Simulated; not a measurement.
**PdSeO3, a database entry at a rescaled volume**

```xyz
10
Lattice="3.9439 0.0000 0.0000 0.0000 6.5086 0.0000 -0.6916 0.0000 6.1535" Properties=species:S:1:pos:R:3 pbc="T T T"
Se    1.9857    1.6271    2.0098
Se    1.2666    4.8814    4.1437
Pd    0.0000    0.0000    0.0000
Pd    0.0000    3.2543    0.0000
O     0.9762    0.2649    1.7679
O     2.2761    3.5192    4.3856
O     2.2761    6.2437    4.3856
O     0.9762    2.9894    1.7679
O     2.7538    1.6271    0.3704
O     0.4985    4.8814    5.7831
```

Method: PBE, no spin polarisation; PAW, plane waves to 420 eV, 7×4×4 Γ-centred mesh, fermi-dirac occupations (width 0.1 eV), atoms fixed.

Problem. Which atom feels the largest force, and which way?

Solution. The largest is on O10 (and as large on other atoms): 0.63 eV/Å, components (-0.43, 0.00, 0.47). It makes 163° with the line to a nearest neighbour, Se2 at 1.81 Å, pointing away from it.

Problem. What does the stress say?

Solution. The pressure is 1.1 GPa (compression positive), so with the atoms held at these fractions the cell would first expand. The principal stresses 0.4, 0.8, 2.2 GPa differ, so its shape would change too.

Problem. Give the Bader charges.

Solution. Bader charges in e: Pd +0.90, Se +1.97, O -0.98 to -0.91. In the mean Se gives up most and O takes most.

Problem. Which orbitals make up the band edges?

Solution. Within 0.7 eV of the edges, the states project mainly on Pd d (66 %) and O p (29 %) below the gap and on Pd d (49 %) and O p (35 %) above it.

Problem. What is the band gap?

Solution. The gap is 1.03 eV, indirect (the least direct gap found is 1.29 eV).

Problem. Describe some of the short contacts.

Solution. Se–O at 1.71 Å: least valence density 1.39 e/Å³ and ELF 0.69 there, a shared, covalent-like contact. Pd–O at 2.04 Å: least valence density 0.69 e/Å³ and ELF 0.20 there. These are pseudo-fields; inside the PAW spheres they differ from the all-electron ones.

Problem. What is the formation energy?

Solution. -0.61 eV an atom against the elements' usual phases (free molecules for gases, crystals otherwise, with no correction for O₂ or N₂), so it is bound against them; other compounds may still compete. Relaxing would lower it.

Origin: a database entry at a rescaled volume.

Timing: the run behind this (10 atoms in its input) needed 2.7 min (wall time) on one thread (processor not recorded). The program was a development build.
